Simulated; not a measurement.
Runs of the program on CrAgO2. The structure is trigonal, space group R-3m (No. 166). The conventional cell has a = 2.985 Å, b = 2.985 Å, c = 18.510 Å, α = 90.00°, β = 90.00°, γ = 120.00°. Around Cr (site symmetry -3m) lie 6 O at 2.00 Å. Ag (site symmetry -3m) is surrounded by 2 O at 2.07 Å. Around O (site symmetry 3m) lie 3 Cr at 2.00 Å and 1 Ag at 2.07 Å.

| level | spin | U | fixed moment (μB) | gap on the mesh (eV) | pressure (GPa) | moment (μB) | largest force (eV/Å) |
| --- | --- | --- | --- | --- | --- | --- | --- |
| PBE+U | collinear, random start | Ag d U = 5 eV, Cr d U = 5 eV | - | 2.10 | (c) | 3.00 | 0.58 |
| LDA+U | collinear, ferromagnetic start | Ag d U = 7 eV, Cr d U = 7 eV | 2.0 | - | -0.2 | - | (a) |
| LDA+U | collinear, random start | Ag d U = 7 eV, Cr d U = 7 eV | - | 2.29 | -1.6 | 3.00 | 0.69 |
| LDA+U | collinear, ferromagnetic start | Ag d U = 6 eV, Cr d U = 6 eV | 3.0 | - | (b) | - | 0.69 |

Alike in all rows: task single point; potentials or basis all-electron LAPW, scalar-relativistic; cell as given; k mesh 7 × 7 × 7; cutoff (eV) 373; smearing gaussian 0.05 eV; basis error allowed 0.002 eV/atom.

Problem. Fill in the values left out.

Solution. (a) 1.84; (b) -2.7; (c) 9.8.

Caveats: the magnetic state may not be the lowest; U is the effective U less J, on atomic orbitals that reach past the spheres; an odd mesh through Γ misses points on the zone boundary, where band edges often lie (some runs); a cell with one magnetic atom can't hold antiferromagnetic order, which such compounds often take (some runs); the total moment is fixed, so each spin has its own Fermi level (some runs); forces of over 1 eV/Å show positions far from the minimum, so gaps and moduli don't describe the material at rest (some runs).

A k mesh can miss the band edges, and the runs leave out spin-orbit coupling on Ag.

Wall time of the runs with 4 atoms in the input: PBE+U single point, 84 s; LDA+U single point (3 runs), 2.3 to 6.8 min each. They ran on 4 threads of Intel Xeon at 2.5 GHz (Skylake/Cascade Lake). Launch command: `dft run input.yaml --threads 4 --pin off --max-ram 12288MiB --backend cpu --events-out ev --progress --plain --runs-dir out`. Each time covers all that its run computed. The hosts were shared, so the times are rough. The program was a development build.
